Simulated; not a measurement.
# SbSBr: relaxing the atoms in a fixed cell

Wanted: the geometry at rest of SbSBr (a crystal from a database, its volume scaled a little), relaxing the atoms in a fixed cell, and its electronic structure there.

Method: DFT, LDA, no spin polarisation, plane waves, PAW.

### Step 1. The structure

The structure is orthorhombic, space group Pnma (No. 62). The conventional cell has a = 8.218 Å, b = 3.953 Å, c = 9.748 Å, α = 90.00°, β = 90.00°, γ = 90.00°. Br (site symmetry m) has 2 Sb at 2.94 Å as nearest neighbours. Around S (site symmetry m) lie 3 Sb at 2.49 to 2.67 Å. Around Sb (site symmetry m) lie 3 S at 2.49 to 2.67 Å and 2 Br at 2.94 Å.

As a file:

```cif
data_structure
_symmetry_space_group_name_H-M 'P 1'
_symmetry_Int_Tables_number 1
_cell_length_a 8.2182
_cell_length_b 9.7477
_cell_length_c 3.9534
_cell_angle_alpha 90.000
_cell_angle_beta 90.000
_cell_angle_gamma 90.000
_cell_volume 316.70
loop_
_atom_site_label
_atom_site_type_symbol
_atom_site_fract_x
_atom_site_fract_y
_atom_site_fract_z
_atom_site_occupancy
Br1 Br 0.51320 0.82320 0.25000 1
Br2 Br 0.48680 0.17680 0.75000 1
Br3 Br 0.01320 0.67680 0.25000 1
Br4 Br 0.98680 0.32320 0.75000 1
S1 S 0.83700 0.04820 0.25000 1
S2 S 0.16300 0.95180 0.75000 1
S3 S 0.33700 0.45180 0.25000 1
S4 S 0.66300 0.54820 0.75000 1
Sb1 Sb 0.12310 0.13210 0.25000 1
Sb2 Sb 0.87690 0.86790 0.75000 1
Sb3 Sb 0.62310 0.36790 0.25000 1
Sb4 Sb 0.37690 0.63210 0.75000 1
```

It starts from an earlier solution of the starting cell (checkpoint.read).

### Step 2. The relaxation

Input file input.yaml:

```yaml
crystal:
  lattice:
    - [8.218247, 0.0, 0.0]
    - [0.0, 9.747738, 0.0]
    - [0.0, 0.0, 3.953361]
  atoms:
    - { symbol: Br, position: [0.5132, 0.8232, 0.25] }
    - { symbol: Br, position: [0.4868, 0.1768, 0.75] }
    - { symbol: Br, position: [0.0132, 0.6768, 0.25] }
    - { symbol: Br, position: [0.9868, 0.3232, 0.75] }
    - { symbol: S, position: [0.837, 0.0482, 0.25] }
    - { symbol: S, position: [0.163, 0.9518, 0.75] }
    - { symbol: S, position: [0.337, 0.4518, 0.25] }
    - { symbol: S, position: [0.663, 0.5482, 0.75] }
    - { symbol: Sb, position: [0.1231, 0.1321, 0.25] }
    - { symbol: Sb, position: [0.8769, 0.8679, 0.75] }
    - { symbol: Sb, position: [0.6231, 0.3679, 0.25] }
    - { symbol: Sb, position: [0.3769, 0.6321, 0.75] }
  symmetry: { tolerance: 0.0003 }
kpoints:
  mp_grid: { grid: [3, 3, 7], shift: [0, 0, 0] }
magnetization:
  spin_polarized: false
scf:
  occupations: { method: gaussian, width: 0.0319 }
  lower_state_search: "off"
hamiltonian:
  pseudopotentials: { kind: paw }
  xc: lda
basis:
  ecutwfc: 420
  fft_grid_basis: typed
relax:
  max_steps: 40
output:
  forces: true
  stress: true
  eigenvalues: true
  bader: true
  populations: true
  elf: true
  write_potential: true
  volumetric_format: npy
  dos:
    e_range: [-12, 8]
    de: 0.05
    projected: { site_lists: { Br: [Br], S: [S], Sb: [Sb] } }
checkpoint:
  read: saved_state
```

Command:

```
$ dft run input.yaml --threads 2 --pin off --max-ram 3584MiB --backend cpu --events-out ev --progress --plain --runs-dir out
```

What does the calculation give? Wanted: moves; energy gained; largest move; pressure left in the fixed cell; gap; least direct gap; Bader charges.

**Answer**, as computed:

| quantity | value |
| --- | --- |
| moves | 5 |
| energy gained | 1.7 meV/atom |
| largest move | 0.09 Å (Br) |
| space group (0.01 Å), before / after | Pnma / Pnma |
| pressure left in the fixed cell | -1.4 GPa |
| gap (mesh) | 1.58 eV, indirect |
| least direct gap | 1.71 eV |
| Bader charges | Br -0.49, S -0.71, Sb +1.20 e |

What this shows: In the fixed cell the largest move of an atom is 0.09 Å; the energy fell by 1.7 meV per atom. The run held to 8 symmetry operations, so a lower structure without them is not ruled out. The levels show a gap of 1.58 eV, with the least direct gap at 1.71 eV; within 0.7 eV of the edges the states project mainly on Br p (40 %) and S p (39 %) below and Sb p (62 %) and S p (13 %) above. The run has no spin-orbit coupling, which matters for the gap with elements this heavy. At the density minimum between Br and S (3.37 Å) the ELF is 0.08 and the density 0.09 e/Å³, a closed-shell (ionic or weak) contact. Sb loses most charge (+1.20 e on average) and S gains most (-0.71 e).

Limits of this run: the SCF threshold is loose for a stress.

These are semilocal Kohn-Sham gaps, which aren't the measured quantity. Such gaps usually fall short of the measured ones; spin-orbit coupling, left out here, narrows gaps with Sb, so the two errors partly cancel.

The run behind this (12 atoms in its input) took 2.2 min of wall time on 2 threads of Arm Neoverse V1. The host was shared, and the program was a development build.
